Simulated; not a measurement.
## Re under changes of volume

One of the cells (14.714 Å³/atom); the others are scaled copies at fixed shape and fractional positions:

```xyz
2
Lattice="2.7608 0.0000 0.0000 -1.3804 2.3909 0.0000 0.0000 0.0000 4.4582" Properties=species:S:1:pos:R:3 pbc="T T T"
Re    1.3804    0.7970    3.3436
Re    0.0000    1.5939    1.1145
```

- Program: an electronic-structure code
- Functional: r2SCAN
- Potentials or basis: all-electron LAPW, scalar-relativistic
- Cutoff: 281 eV (chosen from the basis error)
- Basis error allowed: 0.001 eV/atom
- k mesh: 11 × 11 × 6
- Occupations: fermi-dirac, width 0.05 eV
- Spin: no spin polarisation

```csv
volume (Å³/atom),energy over the lowest point (meV/atom),pressure (GPa)
13.831,67.96,26.7
14.125,28.42,16.7
14.420,6.37,7.7
14.714,0.00,-0.4
15.008,7.72,-7.7
15.303,28.06,-14.2
15.597,?,?
```

**Question.** What does the run at 15.597 Å³/atom give?

**Answer.** Energy over the lowest point 59.73 meV/atom; pressure -20.0 GPa.

Worked out: A Birch-Murnaghan fit of order 3 (a polynomial in V^(-2/3)) to the other rows has its minimum at 14.69 Å³/atom with B0 = V·E''(V) = 384 GPa and B' = 4.5 at fixed shape and positions, which overstates the stiffness. It gives 59.62 meV/atom at 15.597 Å³/atom, against the run's 59.73, and -dE/dV = -20.0 GPa, against -20.0.

Energies are extrapolated to zero smearing.

The runs don't all hold the same shells in valence.

Timing: 7 timed runs behind this (r2SCAN single point; inputs of 2 atoms) took 34 to 41 s of wall time each (median 35 s), on one thread of Arm Neoverse V2. Launch command: `dft run input.yaml --threads 1 --pin off --max-ram 3072MiB --backend cpu --events-out ev --progress --plain --runs-dir out`. The hosts were shared, and the program was a development build.
